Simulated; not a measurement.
CeSb: equation of state with PBE

CeSb:

```xyz
2
Lattice="0.0000 3.1995 3.1995 3.1995 0.0000 3.1995 3.1995 3.1995 0.0000" Properties=species:S:1:pos:R:3 pbc="T T T"
Ce    0.0000    0.0000    0.0000
Sb    3.1995    3.1995    3.1995
```

```
Program             : unnamed code
Task                : equation of state
Functional          : PBE
Potentials or basis : built-in PAW
Cutoff              : 420 eV
Density cutoff      : 1680 eV
k mesh              : 7 × 7 × 7
Occupations         : fermi-dirac, width 0.05 eV
Spin                : collinear spin, ferromagnetic start
Starting moments    : [1.0, 0.0] μB
```

```yaml
Equilibrium_volume: 32.76 Å³/atom
Bulk_modulus: 45 GPa
Pressure_derivative_of_the_bulk_modulus: 3.8
```

Energy against volume, from the lowest point:
```csv
volume (Å³/atom),energy (meV/atom)
30.787,18.40
31.443,7.90
32.098,1.92
32.753,0.00
33.408,1.76
34.063,6.88
34.718,15.07
```

All runs of the series together: 36 s on 2 threads of Arm Neoverse V1 (shared host).

Caveat: without U or exact exchange the f levels are misplaced, which can close gaps and shift moments and volumes. The state reached can hang on the start; a lower one may exist.
